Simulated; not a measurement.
SrLi2SnS4: competing structures

These are results of DFT PBE, scalar-relativistic, plane waves, PAW, not measurements. All cells share a 420 eV cutoff and Γ-centred k meshes spaced at most 0.3 Å⁻¹ (0.19 for metals, 2π included).

All energies are static (0 K, no zero-point motion). The comparison covers the computed candidates alone. The k mesh leaves about 4 meV/atom of noise in metals. No run is spin-polarised.

```
#                                started from       space group  atoms  V (Å³/atom)  ΔE (meV/atom)  gap on mesh (eV)
1                               database cell   I-42m (No. 121)      8         22.8              0              2.43
2  sites of a reported YBi2ClO4 cell, changed  P4/mmm (No. 123)      8         21.8            394              0.00
```

The lowest structure: Space group I-42m (No. 121), tetragonal, a = 6.700 Å, c = 8.110 Å. Around Li lie 4 S at 2.48 Å; Sr is coordinated by 4 S at 3.09 Å and 4 S at 3.32 Å; around Sn lie 4 S at 2.42 Å; S has 1 Sn at 2.42 Å and 2 Li at 2.48 Å. Its energy against the elements is -1.242 eV/atom. The zero of energy is the lowest elemental structures computed at the same level; no fitted shifts are applied.

```
Li Sr Sn S
1.0
    -3.35017    3.35017    4.05504
     3.35017   -3.35017    4.05504
     3.35017    3.35017   -4.05504
Li Sr Sn S
2 1 1 4
Direct
  0.25000 0.75000 0.50000
  0.75000 0.25000 0.50000
  0.50000 0.50000 0.00000
  0.00000 0.00000 0.00000
  0.03700 0.03700 0.41707
  0.96300 0.38007 0.00000
  0.61993 0.61993 0.58293
  0.38007 0.96300 0.00000
```

The second: Space group P4/mmm (No. 123), tetragonal, a = 4.770 Å, c = 7.657 Å. Li is coordinated by 4 S at 2.38 Å; around Sr lie 8 S at 3.13 Å; around Sn lie 8 S at 2.99 Å; around S lie 2 Li at 2.38 Å.

Timing: 11 of the runs behind this took 2.9 s to 1.8 min of wall time each (median 16 s), on 1 to 10 threads of various Arm Neoverse and Intel Xeon processors (where recorded). Some hosts were shared with other jobs. The program was a development build.
